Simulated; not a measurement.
GaAgS2 under changes of volume

One of the cells (21.489 Å³/atom); the others are scaled copies at fixed shape and fractional positions:

```
Ag Ga S
1.0
     4.06645   -4.06711    0.00000
     4.06645    4.06711    0.00000
    -4.05923    0.00000    5.19723
Ag Ga S
2 2 4
Direct
  0.11817 0.87225 0.50604
  0.87225 0.11817 0.00604
  0.61873 0.36928 0.50627
  0.36928 0.61873 0.00627
  0.70398 0.99457 0.25486
  0.49608 0.28294 0.75784
  0.99457 0.70398 0.75486
  0.28294 0.49608 0.25784
```

The cell comes from a database or a generator and needn't be the stable form of this composition.

- Program: an electronic-structure code
- Functional: PBE
- Potentials or basis: built-in PAW
- Cutoff: 420 eV (not typed: the program's choice for these potentials)
- k mesh: 5 × 5 × 5
- Occupations: fermi-dirac, width 0.05 eV
- Spin: no spin polarisation

```csv
volume (Å³/atom),energy over the lowest point (meV/atom),pressure (GPa),gap on the mesh (eV),largest force (eV/Å)
20.199,40.67,7.3,1.33,0.410
20.629,?,?,?,?
21.059,11.67,3.6,1.16,0.270
21.489,4.01,2.1,1.08,0.207
21.919,0.25,0.7,1.01,0.147
22.348,0.00,-0.5,0.93,0.092
22.778,2.88,-1.6,0.86,0.041
```

Problem. What does the run at 20.629 Å³/atom give?

Solution. Energy over the lowest point 23.72 meV/atom; pressure 5.4 GPa; gap on the mesh 1.25 eV; largest force 0.338 eV/Å.

Worked out: A Birch-Murnaghan fit of order 3 (a polynomial in V^(-2/3)) to the other rows has its minimum at 22.16 Å³/atom with B0 = V·E''(V) = 63 GPa and B' = 4.7 at fixed shape and positions, which overstates the stiffness. It gives 23.72 meV/atom at 20.629 Å³/atom, against the run's 23.72, and -dE/dV = 5.4 GPa, against 5.4. A straight line through the other rows of the gap, of slope -3.9 eV per unit of ln V (its deformation potential), gives 1.24 eV, against the run's 1.25.

Energies are extrapolated to zero smearing.

Caveats: odd divisions of the mesh miss points on the zone boundary, where band edges often lie, so the gap on the mesh can be too wide.

Spin-orbit coupling on Ag, Ga is left out.

Run times: 7 timed runs behind this (PBE single point; inputs of 8 atoms) took 12 to 20 s of wall time each (median 18 s), on 4 threads of AMD EPYC 7R43 (Zen 3). Launch command: `dft run input.yaml --threads 4 --pin off --max-ram 10240MiB --backend cpu --events-out ev --progress --plain --runs-dir out`. The hosts were shared, so the times are rough. The program was a development build.
